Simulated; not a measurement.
## Epitaxial strain in MgO: moduli and critical thickness

Method: DFT r2SCAN, scalar-relativistic, plane waves, PAW. Run with 500 eV cutoff, 8×8×6 k-mesh, Gaussian smearing of 0.02 eV, no spin polarisation.

Starting point, cell and atoms relaxed:

```
Mg O
1.0
     2.10220    2.10220    0.00000
    -2.10220    2.10220    0.00000
     0.00000    0.00000    4.20440
Mg O
2 2
Direct
  0.00000 0.00000 0.00000
  0.50000 0.50000 0.50000
  0.50000 0.50000 0.00000
  0.00000 0.00000 0.50000
```

The a-b plane is strained alike in both directions, as on a substrate, while c and the atoms relax within the symmetry that the strain leaves. Stress is positive in compression; energies are free energies at the smearing used, per atom.

| strain (%) | c (Å) | σ in plane (GPa) | ΔE (meV/atom) |
| --- | --- | --- | --- |
| -3.0 | 4.2878 | 12.64 | 20.50 |
| -2.0 | 4.2586 | 7.91 | 8.75 |
| -1.0 | 4.2308 | 3.71 | 2.10 |
| +0.0 | 4.2044 | 0.01 | 0.00 |
| +1.0 | 4.1795 | -3.26 | 1.93 |
| +2.0 | 4.1559 | -6.13 | 7.45 |
| +3.0 | 4.1334 | -8.63 | 16.13 |

Problem. Get the biaxial modulus twice, from the stresses and from the energies of the innermost pair.

Solution. From stress: M = −Δσ/Δε = (3.71 − (-3.26)) / 0.020 = 349 GPa. Two in-plane directions each store σε/2, so the energy density is Mε²: M = (mean ΔE)/(V ε²) = 2.02 meV / (9.290 Å³ × 0.010²) × 0.16022 GPa Å³/meV = 348 GPa. The two agree.

Problem. How well does Mε², with M from the stresses, predict the outermost points?

Solution. 18.2 meV predicted against 20.5 computed at -3.0 %; 18.2 meV predicted against 16.1 computed at +3.0 %. Compression costs more than stretching, the usual sign of bonds that stiffen as they shorten.

Problem. How does c respond, and up to what thickness can a film with 1 % or 2 % misfit stay coherent on a thick substrate?

Solution. c answers with ε_c = −0.61 ε. In an isotropic solid that ratio is 2ν/(1 − ν), so ν = r/(2 + r) = 0.23. A film of thickness h stores Mε²h per area, 34.9 mJ/m² per nm at 1 %. The Matthews–Blakeslee balance for pure edge misfit dislocations, h = b/(8πf(1 + ν)) × (ln(h/b) + 1), with b taken as the in-plane vector a = 2.97 Å, solved by iteration, gives 3.3 nm at f = 1 % and 1.1 nm at 2 %. This is an isotropic estimate in which the moduli cancel; the real Burgers vector, glide system, anisotropy and slow kinetics can shift it by a factor of a few, mostly upward.

Time and hardware: 14 of the runs behind this (inputs of 4 atoms) took 6 to 22 s of wall time each (median 9.4 s), on one thread of Arm Neoverse V1 or Intel Xeon Platinum 8259CL (Skylake/Cascade Lake). Of these: r2SCAN single point, 6 s; r2SCAN cell relaxation (6 runs), 20 to 22 s each. Launch command: `dft run input.yaml --threads 1 --pin off --max-ram 2560MiB --backend cpu --events-out ev --progress --plain --runs-dir out`. This isn't a like-for-like benchmark. The hosts were shared, so the times are rough. The program was a development build.
